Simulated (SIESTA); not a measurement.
**Cd2TeS under changes of volume**

One of the cells (31.680 Å³/atom); the others are scaled copies at fixed shape and fractional positions:

```
Te Cd S
1.0
     4.47164    0.00000    0.00000
    -2.23582    3.87255    0.00000
     0.00000    0.00000    7.31778
Te Cd S
1 2 1
Direct
  0.00000 0.00000 0.63004
  0.00000 0.00000 0.02425
  0.66667 0.33333 0.47354
  0.66667 0.33333 0.12016
```

The cell comes from a database or a generator and needn't be the stable form of this composition.

| Property | Result |
| --- | --- |
| Program | SIESTA 5.4.2 |
| Functional | PBEsol |
| Potentials or basis | PseudoDojo 0.4 standard (PBEsol files) |
| Basis | DZP (energy shift 0.003 Ry; two zetas on semicore shells) |
| Grid cutoff | 800 Ry |
| Energy shift | 0.003 Ry |
| k mesh | 7 × 7 × 4 |
| Occupations | fermi-dirac, width 0.05 eV |
| Spin | no spin polarisation |

```tsv
volume (Å³/atom)	energy over the lowest point (meV/atom)	pressure (GPa)	largest force (eV/Å)
29.195	0.00	0.1	0.045
29.816	1.86	-1.0	0.009
30.437	7.55	-1.9	0.031
31.680	28.74	-3.5	0.094
32.301	?	?	?
32.922	60.64	-4.7	0.147
```

Problem. What does the run at 32.301 Å³/atom give?

Solution. Energy over the lowest point 43.55 meV/atom; pressure -4.1 GPa; largest force 0.124 eV/Å.

Worked out: A Birch-Murnaghan fit of order 3 (a polynomial in V^(-2/3)) to the other rows has its minimum at 29.22 Å³/atom with B0 = V·E''(V) = 52 GPa and B' = 4.6 at fixed shape and positions, which overstates the stiffness. It gives 43.51 meV/atom at 32.301 Å³/atom, against the run's 43.55, and -dE/dV = -4.1 GPa, against -4.1.

Energies are extrapolated to zero smearing.

Caveats: the basis of atomic orbitals isn't converged, which shifts pressures, moduli and gaps.

Run times: 6 timed runs behind this (PBEsol single point; inputs of 4 atoms) took 52 to 59 s of wall time each (median 55 s), on one thread of Arm Neoverse V1. Launch command of the longest: `siesta < Cd2TeS.fdf > Cd2TeS.out 2>&1`. The hosts were shared, so the times are rough.
